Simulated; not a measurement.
# NbRh: enthalpy against pressure

NbRh, Pmma, a = 4.517 Å, b = 2.803 Å, c = 4.864 Å. The structure is a COD entry; whether it is the stable form wasn't checked. The program: PBEsol, PAW, 420 eV, Γ-centred 10×16×10 mesh on 4 atoms, Gaussian smearing 0.10 eV; no spin polarisation. Cell and atoms are relaxed at each pressure, and no other structure is tried, so the rows at high pressure may lie past a change of phase. y is the enthalpy over the state at zero pressure; there V0 = 15.397 Å³/atom. The pressures are the targets, met within 0.05 GPa.

```tsv
P (GPa)	y (eV/atom)
-2.0	-0.1930
0.0	0.0000
2.0	0.1914
5.0	0.4756
10.0	0.9421
20.0	?
40.0	3.5893
```

Q: Fit y = c1 P + c2 P² + c3 P³ to the other rows, say what c1 and c2 mean, and predict the missing value.

A: Least squares on the rows shown. y = 0.096090 P − 0.00019781 P² + 9.7175×10⁻⁷ P³. Since dH/dP = V, c1 is V0: 0.096090 eV/GPa × 160.2 = 15.394 Å³ against 15.397; c2 = −V0/(2B0) gives B0 = 243 GPa, where a Birch–Murnaghan fit to the volumes of the same runs (not shown) gives 239 GPa. At P = 20.0 the fit asked for gives 1.8504 eV/atom. The run gave 1.8511 eV/atom, so the fit is 0.0007 eV/atom too low, 0.019 % of the span of the series, against an rms of 0.00002 eV/atom on the fitted rows. With a term in P⁴ added, a fit to the same known rows predicts 1.8510 eV/atom, so most of the miss is curvature that the known rows already hold.

Run times: 7 of the runs behind this (inputs of 4 atoms) took 65 s to 1.8 min of wall time each (median 80 s), on one thread of Intel Xeon 6975P-C (Granite Rapids) or virtual AMD Turin (Zen 5). Among them: PBEsol cell relaxation, 1.8 min. The hosts were shared, so the times are rough. The program was a development build.
